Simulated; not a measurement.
Mn3Al:

```
CELL_PARAMETERS angstrom
0.00000 2.85803 2.85803
2.85803 0.00000 2.85803
2.85803 2.85803 0.00000
ATOMIC_POSITIONS crystal
Mn 0.00000 0.00000 0.00000
Mn 0.25000 0.25000 0.25000
Mn 0.75000 0.75000 0.75000
Al 0.50000 0.50000 0.50000
```

The cell comes from a database or a generator and needn't be the stable form of this composition.

Base run:

* Program: an electronic-structure code
* Functional: r2SCAN
* Potentials or basis: all-electron LAPW, scalar-relativistic
* Cutoff: 283 eV
* Density cutoff: 1132 eV
* Basis error allowed: 0.002 eV/atom
* k mesh: 8 × 8 × 8
* Occupations: fermi-dirac, width 0.05 eV
* Spin: collinear spin, ferromagnetic start
* Starting moments: [4.0, 4.0, 4.0, 0.0] μB

Its results: pressure 18.1 GPa; net moment 5.97 μB per cell; site moments Mn +0.16, +3.00; Al -0.10 μB.

Question: The run is repeated on the same cell with these changes: functional from r2SCAN to PBEsol. What comes out?

Answer: Pressure -2.6 GPa; net moment 0.00 μB per cell; site moments Mn +2.39, -1.19; Al -0.01 μB.

Not every run made on this cell is shown here.

Wall times with 4 atoms in the input: r2SCAN band structure, 58 s; PBEsol band structure, 71 s. They ran on 4 threads of Intel Xeon Platinum 8488C (Sapphire Rapids). Each time covers all that its run computed. The hosts were shared, so the times are rough. The program was a development build.
